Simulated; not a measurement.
A crystal relaxed with r2SCAN has space group P3m1 (No. 156) and a = 3.359 Å, c = 5.505 Å.

```json
{"atom": "In", "site": "1a", "x": "0.0000", "y": "0.0000", "z": "0.9976"}
{"atom": "Ga", "site": "1c", "x": "0.6667", "y": "0.3333", "z": "0.4955"}
{"atom": "Xx", "site": "1c", "x": "0.6667", "y": "0.3333", "z": "0.1462"}
{"atom": "Xx", "site": "1a", "x": "0.0000", "y": "0.0000", "z": "0.6023"}
```

r2SCAN gives a direct gap of 0.67 eV at Γ. HSE06 gives a direct gap of 1.41 eV at Γ. Meshes: r2SCAN 12×12×6, HSE06 6×6×4.

Question: Which element is Xx?
A. P
B. Sb
C. N
D. Bi

Answer: C. Xx is N: InGaN2 (P3m1) from a database of computed structures. Around In lie 4 N at 2.10–2.18 Å; around Ga lie 4 N at 1.92–2.03 Å; around N lie 1 Ga at 1.92 Å and 3 In at 2.10 Å; around N lie 3 Ga at 2.03 Å and 1 In at 2.18 Å.

Calculated for a static, non-magnetic cell.

Spin-orbit coupling is left out, which matters wherever the heavy atoms make up the band edges.

The meshes of the hybrids are coarse, so their gaps aren't converged to the digits shown.

Time and hardware: 7 timed runs behind this (inputs of 4 atoms) took 6.3 to 74 s of wall time each (median 17 s), on 2 threads of Arm Neoverse V2. For example: r2SCAN single point, 17 s; r2SCAN relaxation, 45 s; HSE06 single point, 73 s. Each time covers all that its run computed. The hosts were shared, and the program was a development build.
